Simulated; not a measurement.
## LiHg, vacancy hop by nudged elastic band

Run with:

```bash
dft run input.yaml --threads 4 --pin off --max-ram 8192MiB --backend cpu --events-out ev --progress --plain --runs-dir out
```

Input:

```yaml
crystal:
  lattice:
    - [6.532628, 0.0, 0.0]
    - [0.0, 6.532628, 0.0]
    - [0.0, 0.0, 6.532628]
  atoms:
    - { symbol: Li, position: [0.00113121, -0.00296288, 0.00258678] }
    - { symbol: Hg, position: [0.24979858, 0.24986004, 0.25311012] }
    - { symbol: Li, position: [0.00133621, -0.00227305, 0.4964242] }
    - { symbol: Hg, position: [0.24588524, 0.25144789, 0.74311664] }
    - { symbol: Li, position: [0.00514972, 0.49412387, 0.00010916] }
    - { symbol: Hg, position: [0.24889124, 0.75042539, 0.25020749] }
    - { symbol: Li, position: [-0.00534345, 0.50011468, 0.50386694] }
    - { symbol: Hg, position: [0.24859301, 0.74861196, 0.7516195] }
    - { symbol: Li, position: [0.49855861, -0.00631109, 0.0021543] }
    - { symbol: Hg, position: [0.74922697, 0.24799777, 0.25236387] }
    - { symbol: Li, position: [0.49803397, 0.00114925, 0.50292278] }
    - { symbol: Hg, position: [0.74901846, 0.24952183, 0.75063018] }
    - { symbol: Hg, position: [0.74713333, 0.74969607, 0.24932969] }
    - { symbol: Li, position: [0.49736661, 0.5029657, 0.50012722] }
    - { symbol: Hg, position: [0.75150623, 0.74550857, 0.74957635] }
kpoints:
  mp_grid: { grid: [2, 2, 2] }
magnetization:
  spin_polarized: false
scf:
  occupations: { method: fermi_dirac, width: 0.1 }
hamiltonian:
  pseudopotentials: { kind: paw }
  xc: pbe
basis:
  ecutwfc: 420
neb:
  images: 3
  relax_end_points: true
  climbing: true
  f_tol: 0.05
  max_iterations: 40
  order_check: false
  final_atoms:
    - { symbol: Li, position: [0.00113121, -0.00296288, 0.00258678] }
    - { symbol: Hg, position: [0.24979858, 0.24986004, 0.25311012] }
    - { symbol: Li, position: [0.00133621, -0.00227305, 0.4964242] }
    - { symbol: Hg, position: [0.24588524, 0.25144789, 0.74311664] }
    - { symbol: Li, position: [0.00514972, 0.49412387, 0.00010916] }
    - { symbol: Hg, position: [0.24889124, 0.75042539, 0.25020749] }
    - { symbol: Li, position: [-0.00534345, 0.50011468, 0.50386694] }
    - { symbol: Hg, position: [0.24859301, 0.74861196, 0.7516195] }
    - { symbol: Li, position: [0.50022569, -0.49837664, -0.00357015] }
    - { symbol: Hg, position: [0.74922697, 0.24799777, 0.25236387] }
    - { symbol: Li, position: [0.49803397, 0.00114925, 0.50292278] }
    - { symbol: Hg, position: [0.74901846, 0.24952183, 0.75063018] }
    - { symbol: Hg, position: [0.74713333, 0.74969607, 0.24932969] }
    - { symbol: Li, position: [0.49736661, 0.5029657, 0.50012722] }
    - { symbol: Hg, position: [0.75150623, 0.74550857, 0.74957635] }
```

Origin of the cell: a database entry, scaled a little.

The cell is 2×2×2 cells of LiHg with one Li taken out; atom 9 (Li) hops into the empty site, 3.21 Å away before the end points are relaxed. All atoms were shaken by about 0.02 Å first.

Output (shortened):

```
Warning: neb: disabling space-group detection — the band's intermediate images generally break the endpoint symmetry, so no spatial operation reduces the k-mesh or symmetrises the density, ex […]
Pseudopotentials: kind: paw
Pseudopotential: Li, paw, valence charge 3, recommended cutoff 420 eV (normal), Li.paw
Pseudopotential: Hg, paw, valence charge 20, recommended cutoff 420 eV (normal), Hg.paw
Functional definition: PBE
  exchange = pbe_x(kappa = kappa, mu = beta*pi^2/3)
  correlation = pbe_c(beta = beta)
parallel-image band execution: 2 concurrent image workers
NEB image 0
Crystal: 15 atoms, lattice volume = 278.781 Å³
Basis set: ecut = 420 eV, 5449 PW (Γ), exchange–correlation on 90×90×90 points (8 copies of the dense FFT grid, shifted against one another)
Bands: 109, of which v1, the nominal top of the filled ones, is band 91 counted from 1 (90 counted from 0)
[… 6 lines left out …]
Initial density: superposition of atomic densities (neutral atoms: chi_scale 0, normalization atom), corrected by the library's trained network
Functional: x = pbe(κ = 0.804, μ = 0.219515), c = pbe(β = 0.066725)
SCF iter   1: F=—  HF=-111946.377270 eV  Δρ=2.21e-3  dr2=2.28e-2  defer=26
SCF iter   2: F=—  HF=-111946.373225 eV  Δρ=1.07e-3  dr2=3.25e-3  defer=31
SCF iter   3: F=—  HF=-111946.374006 eV  Δρ=8.02e-4  dr2=2.42e-3  defer=31
SCF iter   4: F=—  HF=-111946.373311 eV  Δρ=1.85e-4  dr2=8.46e-5  defer=31
SCF iter   5: F=—  HF=-111946.373163 eV  Δρ=5.14e-5  dr2=9.24e-6  defer=31
SCF iter   6: F=—  HF=-111946.373161 eV  Δρ=1.28e-5  dr2=7.84e-7  defer=31
SCF iter   7: F=-111946.373161 eV  HF=-111946.373161 eV  Δρ=3.93e-6  dr2=9.01e-8
NEB iter   1: max|band force component| = 1.191e0 eV/Å  barrier→ = 1.5319 eV  barrier← = 1.5320 eV  Δτ_max = 0.2000 Å  (41 SCF iters)
NEB iter   2: max|band force component| = 3.508e-1 eV/Å  barrier→ = 0.7312 eV  barrier← = 0.7313 eV  CI = image 2  Δτ_max = 0.1137 Å  (27 SCF iters)
NEB iter   3: max|band force component| = 1.024e-1 eV/Å  barrier→ = 0.6257 eV  barrier← = 0.6258 eV  CI = image 2  Δτ_max = 0.0361 Å  (27 SCF iters)
NEB iter   4: max|band force component| = 2.970e-2 eV/Å  barrier→ = 0.6187 eV  barrier← = 0.6188 eV  CI = image 2  Δτ_max = 0.0000 Å  (21 SCF iters)
--- NEB band (5 images, 4 band iterations, 116 SCF iterations, 37 more in tests of the images' electronic states and relaxations of end points) ---
  forward barrier  = 0.618671 eV
  backward barrier = 0.618770 eV
  lagrangian_above_aufbau_ev (what the smearing adds, to first order; not taken off the barriers): saddle image -0.118671 eV, end points -0.185076 and -0.185014 eV
  climbing image's point = of an order that was not read
  energies are F+E_penalty+E_count in eV, relative to image 0
  image     s (Å)  Δ vs image 0  max|band force component| (eV/Å)
      0    0.0000      0.000000                                 —
      1    0.8862      0.249821                          1.264e-2
  *   2    1.7724      0.618671                          2.970e-2
      3    2.6594      0.249230                          1.270e-2
      4    3.5464     -0.000100                                 —
```

The converged band:

```csv
image,path over all atoms (Å),ΔF (eV),Li x,y,z (Å)
0,0.00,0.000,3.26,-0.01,0.00
1,0.89,0.250,3.26,-0.75,0.00
2,1.77,0.619,3.26,-1.64,0.00
3,2.66,0.249,3.26,-2.54,0.00
4,3.55,0.000,3.26,-3.27,0.00
```

Relaxed start, forces in eV/Å:

```xyz
15
Lattice="6.533 0.000 0.000 0.000 6.533 0.000 0.000 0.000 6.533" Properties=species:S:1:pos:R:3:forces:R:3 pbc="T T T" image=0
Li   -0.005   -0.008    0.005   -0.001    0.000    0.000
Hg    1.673    1.671    1.592    0.006    0.006   -0.003
Li   -0.008   -0.008    3.268    0.001   -0.001    0.002
Hg    1.674    1.668    4.948    0.003    0.009    0.002
Li   -0.003    3.257    0.003   -0.001   -0.001   -0.003
Hg    1.672    4.844    1.592    0.008   -0.004   -0.007
Li   -0.007    3.256    3.272    0.000    0.001   -0.001
Hg    1.673    4.847    4.947    0.004   -0.007    0.007
Li    3.258   -0.008    0.004    0.003   -0.005    0.002
Hg    4.847    1.672    1.589   -0.005    0.004   -0.005
Li    3.263   -0.010    3.268   -0.002    0.001    0.001
Hg    4.847    1.669    4.950   -0.003    0.009    0.004
Hg    4.848    4.843    1.588   -0.008   -0.003   -0.002
Li    3.261    3.259    3.272    0.000   -0.002    0.000
Hg    4.848    4.846    4.950   -0.005   -0.008    0.004
```

Highest image (2), forces in eV/Å:

```xyz
15
Lattice="6.533 0.000 0.000 0.000 6.533 0.000 0.000 0.000 6.533" Properties=species:S:1:pos:R:3:forces:R:3 pbc="T T T" image=2
Li   -0.005    0.005    0.003   -0.001    0.002    0.000
Hg    1.752    1.626    1.511    0.008    0.000   -0.008
Li   -0.006    0.258    3.268    0.000    0.029    0.000
Hg    1.752    1.626    5.026    0.008    0.000    0.008
Li   -0.005    3.247    0.002    0.000   -0.002    0.000
Hg    1.495    4.892    1.768    0.000    0.000    0.000
Li   -0.006    2.994    3.269    0.000   -0.030    0.000
Hg    1.495    4.893    4.769    0.000    0.000    0.000
Li    3.260   -1.640    0.002    0.000    0.000    0.000
Hg    4.769    1.626    1.511   -0.008    0.000   -0.008
Li    3.261    0.005    3.268    0.000    0.002    0.000
Hg    4.769    1.626    5.027   -0.008    0.000    0.008
Hg    5.026    4.892    1.768    0.001    0.000    0.001
Li    3.261    3.247    3.269    0.000   -0.002    0.000
Hg    5.026    4.893    4.770    0.000    0.000    0.000
```

Relaxed end, forces in eV/Å:

```xyz
15
Lattice="6.533 0.000 0.000 0.000 6.533 0.000 0.000 0.000 6.533" Properties=species:S:1:pos:R:3:forces:R:3 pbc="T T T" image=4
Li   -0.002   -0.004    0.003   -0.002   -0.001    0.001
Hg    1.676    1.582    1.588    0.002   -0.004    0.000
Li   -0.005   -0.005    3.264   -0.001    0.000    0.001
Hg    1.673    1.582    4.946    0.004   -0.004    0.001
Li   -0.005    3.260    0.003    0.000    0.000   -0.001
Hg    1.675    4.940    1.588    0.003    0.004   -0.003
Li   -0.008    3.261    3.267    0.001    0.001   -0.001
Hg    1.673    4.941    4.947    0.004    0.002    0.004
Li    3.261   -3.273   -0.002    0.000    0.003    0.000
Hg    4.846    1.581    1.587   -0.002   -0.005   -0.002
Li    3.262   -0.007    3.270   -0.002    0.002   -0.004
Hg    4.848    1.580    4.947   -0.003   -0.001    0.003
Hg    4.846    4.941    1.585   -0.003    0.004   -0.001
Li    3.262    3.262    3.270    0.000    0.000   -0.001
Hg    4.849    4.942    4.948   -0.003    0.001    0.003
```

Barrier of this path: 0.62 eV forwards, 0.62 eV backwards, after 4 band iterations.

Caveats: no moments, though an odd count or open d shells may carry them; no spin-orbit coupling, though heavy elements are present; the k mesh is coarse if the cell is a metal; a small cell with a neutral vacancy and no spin, whose shape can make like sites unlike; the cell is held at a rescaled volume, and strain moves barriers; the hop was drawn among near neighbours and need not be the easiest path; few images and a loose tolerance, and neither the top nor the ends were tested for their order.

Time: 50 s on 4 threads of Intel(R) Xeon(R) Platinum 8488C (Sapphire Rapids), on a shared host, peak memory 1.4 GiB, from the program's own first density.
